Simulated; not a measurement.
Crystal: TaAl3.

```
Ta Al
1.0
    -1.92060    1.92060    4.27010
     1.92060   -1.92060    4.27010
     1.92060    1.92060   -4.27010
Ta Al
1 3
Direct
  0.50000 0.50000 0.00000
  0.25000 0.75000 0.50000
  0.75000 0.25000 0.50000
  0.00000 0.00000 0.00000
```

- Program: an electronic-structure code
- Task: single point
- Functional: PBE
- Potentials or basis: built-in PAW
- Cutoff: 420 eV (not typed: the program's choice for these potentials)
- k mesh: 10 × 10 × 10
- Occupations: fermi-dirac, width 0.05 eV
- Spin: no spin polarisation

On this cell: pressure 1.7 GPa; largest force under 0.003 eV/Å; band gap on the k mesh none (metal or under the smearing width).

The same run follows on a disturbed copy (atoms moved at random, drawn with an rms of 0.05 Å):

```xyz
4
Lattice="-1.9206 1.9206 4.2701 1.9206 -1.9206 4.2701 1.9206 1.9206 -4.2701" Properties=species:S:1:pos:R:3 pbc="T T T"
Ta   -0.0310    0.0106    4.2133
Al    1.9139    0.0178    2.1264
Al    0.0679    1.9095    2.1157
Al   -0.0015   -0.0339   -0.0436
```

Question: What changes?

Answer: The energy (extrapolated to zero smearing) moves by +13.4 meV/atom; pressure 2.0 GPa; largest force 0.753 eV/Å; band gap on the k mesh none (metal or under the smearing width).

Forces on the atoms (eV/Å):
```
Ta   0.517 -0.396  0.378
Al   0.282 -0.210 -0.321
Al  -0.637  0.173 -0.210
Al  -0.162  0.433  0.152
```

Stress tensor (GPa, compression positive):
```
 2.20 -0.25  0.54
-0.25  2.15  0.18
 0.54  0.18  1.75
```

Time and hardware: of two timed runs behind this (PBE single point; inputs of 4 atoms), the shorter took 4 s of wall time and the longer 28 s, on 2 threads of Intel Xeon at 2.7 GHz. Launch command: `dft run input.yaml --threads 2 --pin off --max-ram 5120MiB --backend cpu --events-out ev --progress --plain --runs-dir out`. The hosts were shared, and the program was a development build.
